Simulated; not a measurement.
## Polymorphs of TaSi2

These are results of DFT PBE, scalar-relativistic, plane waves, PAW, not measurements. All cells share a 420 eV cutoff and Γ-centred k meshes spaced at most 0.3 Å⁻¹ (0.19 for metals, 2π included).

Temperature and zero-point effects are left out. The comparison covers the computed candidates alone. The k mesh leaves about 4 meV/atom of noise in metals. Spin–orbit coupling is left out. No run is spin-polarised.

```csv
#,started from,space group,atoms,V (Å³/atom),ΔE (meV/atom),gap on mesh (eV),rattle test
1,database cell,P6_422 (No. 181),9,14.7,0,0.00,-
2,a rattled cell,Fddd (No. 70),6,14.8,32,0.00,-
3,cubic Laves (C15) type,Fd-3m (No. 227),6,14.0,599,0.00,falls lower
4,"ThSi2 type, changed",I4_1/amd (No. 141),6,16.3,676,0.00,-
5,cuprite type,Pn-3m (No. 224),6,30.0,1895,0.00,-
```

The lowest structure: Space group P6_422 (No. 181), hexagonal, a = 4.806 Å, c = 6.597 Å. Around Ta lie 10 Si at 2.62–2.84 Å and 4 Ta at 3.26 Å; Si is coordinated by 3 Si at 2.57–2.64 Å, 5 Ta at 2.62–2.84 Å, 2 Si at 2.84 Å, 2 Si at 3.18 Å and 2 Si at 3.34 Å. Its energy against the elements is -0.48 eV/atom. Formation energies are uncorrected and refer to the lowest elemental structures computed at the same level.

```xyz
9
Lattice="4.8062 0.0000 0.0000 -2.4031 4.1623 0.0000 0.0000 0.0000 6.5969" Properties=species:S:1:pos:R:3 pbc="T T T"
Ta    2.4031    0.0000    0.0000
Ta    1.2015    2.0811    4.3979
Ta   -1.2015    2.0811    2.1990
Si    0.0000    1.3225    0.0000
Si    3.6609    0.6612    4.3979
Si    1.2578    3.5010    2.1990
Si    2.4031    2.8398    0.0000
Si   -1.2578    3.5010    4.3979
Si    1.1453    0.6612    2.1990
```

The second: Space group Fddd (No. 70), orthorhombic, a = 4.800 Å, b = 8.532 Å, c = 8.661 Å. Around Ta lie 8 Si at 2.62–2.72 Å, 2 Si at 2.98 Å and 4 Ta at 3.27 Å; around Si lie 3 Si at 2.51–2.57 Å, 4 Ta at 2.62–2.72 Å, 2 Si at 2.94 Å, 1 Ta at 2.98 Å and 4 Si at 3.27 Å.

Time and hardware: 13 of the runs behind this needed 1.4 s to 7.5 min of wall time each (median 61 s), on 1 to 4 threads of various AMD EPYC, Arm Neoverse and Intel Xeon processors (where recorded). Launch command of the longest: `dft run input.yaml --threads 1 --pin off --max-ram 2560MiB --backend cpu --events-out ev --progress --plain --runs-dir out`. Some hosts were shared with other jobs. The program was a development build.
